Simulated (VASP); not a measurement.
A run of VASP 6.6.1 is set up as follows.

POSCAR

```
Sr3SnO
1.0
    5.1200000000      0.0000000000      0.0000000000
    0.0000000000      5.1200000000      0.0000000000
    0.0000000000      0.0000000000      5.1200000000
Sn Sr O
1 3 1
Direct
    0.0000000000      0.0000000000      0.0000000000
    0.5000000000      0.5000000000      0.0000000000
    0.5000000000      0.0000000000      0.5000000000
    0.0000000000      0.5000000000      0.5000000000
    0.5000000000      0.5000000000      0.5000000000
```

Contents of INCAR.step1:

```
SYSTEM = Sr3SnO
  PREC = Accurate
  ENCUT = 600
  EDIFF = 1E-6
  ISMEAR = -1
  SIGMA = 0.05
  LREAL = .FALSE.
  LASPH = .TRUE.
  NELM = 80
  ALGO = Normal
  ISIF = 2
  LWAVE = .FALSE.
  LCHARG = .TRUE.
  GGA = PE
```

Contents of KPOINTS.step1:

```
Automatic mesh
0
G
  5 5 5
  0 0 0
```

Contents of INCAR.step2:

```
SYSTEM = Sr3SnO
  PREC = Accurate
  ENCUT = 600
  EDIFF = 1E-6
  ISMEAR = 0
  SIGMA = 0.05
  LREAL = .FALSE.
  LASPH = .TRUE.
  NELM = 80
  ALGO = Normal
  ISIF = 2
  LWAVE = .FALSE.
  LCHARG = .FALSE.
  GGA = PE
  ICHARG = 11
```

The input KPOINTS.step2:

```
path GXMGRX,MR
20
line-mode
reciprocal
 0.0000000000  0.0000000000  0.0000000000  G
 0.0000000000  0.5000000000  0.0000000000  X

 0.0000000000  0.5000000000  0.0000000000  X
 0.5000000000  0.5000000000  0.0000000000  M

 0.5000000000  0.5000000000  0.0000000000  M
 0.0000000000  0.0000000000  0.0000000000  G

 0.0000000000  0.0000000000  0.0000000000  G
 0.5000000000  0.5000000000  0.5000000000  R

 0.5000000000  0.5000000000  0.5000000000  R
 0.0000000000  0.5000000000  0.0000000000  X

 0.5000000000  0.5000000000  0.0000000000  M
 0.5000000000  0.5000000000  0.5000000000  R
```

Potentials or basis: VASP PAW PBE potentials, release 64 (Sn_d_GW, Sr_sv_GW, O_GW).

Launch:

```console
$ cat potpaw_PBE.64/Sn_d_GW/POTCAR potpaw_PBE.64/Sr_sv_GW/POTCAR potpaw_PBE.64/O_GW/POTCAR > POTCAR
$ cp INCAR.step1 INCAR
$ cp KPOINTS.step1 KPOINTS
$ mpirun -np 1 vasp_std > vasp.out
$ cp INCAR.step2 INCAR
$ cp KPOINTS.step2 KPOINTS
$ mpirun -np 1 vasp_std > vasp.out
```

**Question.** What does it give for the band gap along the path?

**Answer.** None (metal or under the smearing width).

Levels at the corners of the path, in eV from the Fermi level:
```csv
point,band 23,band 24,band 25,band 26,band 27,band 28
Γ,-0.19,-0.19,0.06,0.06,0.06,0.58
X,-2.94,-0.87,-0.87,1.09,1.10,2.24
X,-2.94,-0.87,-0.87,1.09,1.10,2.24
M,-2.02,-2.02,-1.18,1.60,2.23,2.23
M,-2.02,-2.02,-1.18,1.60,2.23,2.24
Γ,-0.19,-0.19,0.06,0.06,0.06,0.58
Γ,-0.19,-0.19,0.06,0.06,0.06,0.58
R,-1.09,-1.09,-1.09,0.85,0.85,0.85
R,-1.09,-1.09,-1.09,0.85,0.85,0.85
X,-2.94,-0.87,-0.87,1.09,1.10,2.24
M,-2.02,-2.02,-1.18,1.60,2.23,2.23
R,-1.09,-1.09,-1.09,0.85,0.85,0.85
```

Caveat: the log is that of the step along the path at fixed density, whose energy, stress, charges and moments have no meaning; spin-orbit coupling is left out, which moves the levels of the heavy elements.

The PBE band structure behind this (5 atoms in its input) took 8.3 min on one MPI rank of Intel Xeon Platinum 8259CL (Skylake/Cascade Lake). The host was shared with other jobs, which can slow a run.
